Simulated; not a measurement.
From barrier to diffusion: Li in BP

Method: DFT PBE, scalar-relativistic, plane waves, PAW. Settings: 420 eV cutoff, 2×2×2 k-mesh, shifted by half a step, Gaussian smearing of 0.02 eV, no spin polarisation.

Host crystal, relaxed:

```
B P
1.0
     3.19974    0.00000    0.00000
    -1.59987    2.77106    0.00000
     0.00000    0.00000    5.30562
B P
2 2
Direct
  0.66667 0.33333 0.50038
  0.33333 0.66667 0.00038
  0.66667 0.33333 0.87462
  0.33333 0.66667 0.37462
```

In a supercell of 32 host sites with charge +1, interstitial Li hops to an equivalent place, moving 2.65 Å. Climbing-image nudged elastic band at fixed cell; the order of the saddle wasn't checked, and the small cell leaves errors of about a tenth of an eV.

```csv
image,path (Å),E − E(0) (eV)
0,0.00,0.000
1,0.44,0.341
2,0.88,1.151
3,1.31,1.606
4,1.77,1.144
5,2.23,0.352
6,2.69,0.000
```

**Question.** What are the barriers forward and back, and what attempt frequency does the shape suggest?

**Answer.** Forward 1.61 eV, back 1.61 eV, the ends being level. For a sinusoidal profile E_b sin²(πx/l), with the Li atom alone moving, ν = (1/l)√(E_b/2m) = 1.3×10¹³ s⁻¹, within an order of magnitude of the customary 10¹³ s⁻¹; a true prefactor needs the vibrations at the minimum and at the saddle.

**Question.** With ν = 10¹³ s⁻¹, give the forward jump rate along this one path, the wait 1/k for that jump, the diffusivity D ≈ l²k and the distance √(Dt) covered in an hour at 300, 600 and 1000 K, taking the host as solid throughout.

**Answer.** k = ν exp(−E_b/k_BT):
| T (K) | k (1/s) | wait (s) | D (cm²/s) | √(Dt) in 1 h (nm) |
| --- | --- | --- | --- | --- |
| 300 | 1.1×10⁻¹⁴ | 9.5×10¹³ | 7.4×10⁻³⁰ | 1.6×10⁻⁶ |
| 600 | 0.33 | 3.1 | 2.3×10⁻¹⁶ | 9.1 |
| 1000 | 8.1×10⁴ | 1.2×10⁻⁵ | 5.7×10⁻¹¹ | 4523 |

D = l²k holds for six equivalent jumps in three dimensions (z l²k/6) and is a scale otherwise. Long-range transport needs a connected net of such jumps, and traps slow it. D is that of an interstitial already there. An error of 0.1 eV in the barrier changes k by a factor of 48 at 300 K and 3.2 at 1000 K.

Cost: 1 run of about 6.4 core-minutes, on Arm Neoverse V2 (shared hosts).